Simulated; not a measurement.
## Relaxed lattice of Ti2AlC against the functional

Method: plane-wave DFT with PAW (420 eV, 500 eV for r²SCAN). Each run relaxes cell and atoms to zero pressure from this start:

```
CELL_PARAMETERS angstrom
3.05745 0.00000 0.00000
-1.52872 2.64783 0.00000
0.00000 0.00000 13.68598
ATOMIC_POSITIONS crystal
Ti 0.33333 0.66667 0.08401
Ti 0.66667 0.33333 0.58401
Ti 0.66667 0.33333 0.91599
Ti 0.33333 0.66667 0.41599
Al 0.33333 0.66667 0.75000
Al 0.66667 0.33333 0.25000
C 0.00000 0.00000 0.00000
C 0.00000 0.00000 0.50000
```

```
Γ-centred k-mesh : 12×12×4
occupation rule  : Gaussian smearing, 0.1 eV
spin treatment   : unpolarised
```

Lengths are those of the conventional cell, space group P6_3/mmc.

Question: Order by relaxed volume, smallest first.
A. LDA
B. PBE
C. r2SCAN
D. PBEsol

Answer: A (13.29 Å³/atom), D (13.62 Å³/atom), C (13.86 Å³/atom), B (13.99 Å³/atom).

```csv
functional,a (Å),c (Å),volume (Å³/atom),gap on mesh (eV)
LDA,3.015,13.512,13.29,metal
PBEsol,3.038,13.637,13.62,metal
PBE,3.066,13.744,13.99,metal
r2SCAN,3.055,13.718,13.86,metal
```

Cost: 4 runs of about 8.7 core-minutes in all, on AMD EPYC (Zen 3) (shared hosts).